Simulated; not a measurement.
²⁷Al fingerprints of the forms of Al₂O₃

Method: Kohn–Sham DFT, r2SCAN, plane waves and PAW, scalar-relativistic, 500 eV cutoff. Q(²⁷Al) = 146.6 mb, I = 5/2. The cells come from the COD and the Materials Project (computed, not necessarily observed phases), with the atoms as given or relaxed (PBE, cell held). Spin–orbit coupling is left out.

Q: Rank the structures by their largest ²⁷Al |C_Q|, smallest first.
A. Ia-3, 40 atoms in the cell run; Al sites: (1) 6 O at 1.90 Å. (2) 6 O at 1.85–1.97 Å.
B. P2_1/c, 20 atoms in the cell run; Al sites: (1) 5 O at 1.80–2.05 Å. (2) 5 O at 1.80–1.98 Å.
C. R-3c, 10 atoms in the cell run; Al site: 6 O at 1.86–1.97 Å

A: C (1.99 MHz), B (6.38 MHz), A (7.76 MHz).

Run times: 3 timed runs behind this took 4.2 s to 1.8 min of wall time each, on 1 to 4 threads of various Arm Neoverse and Intel Xeon processors. Shared hosts; development build.
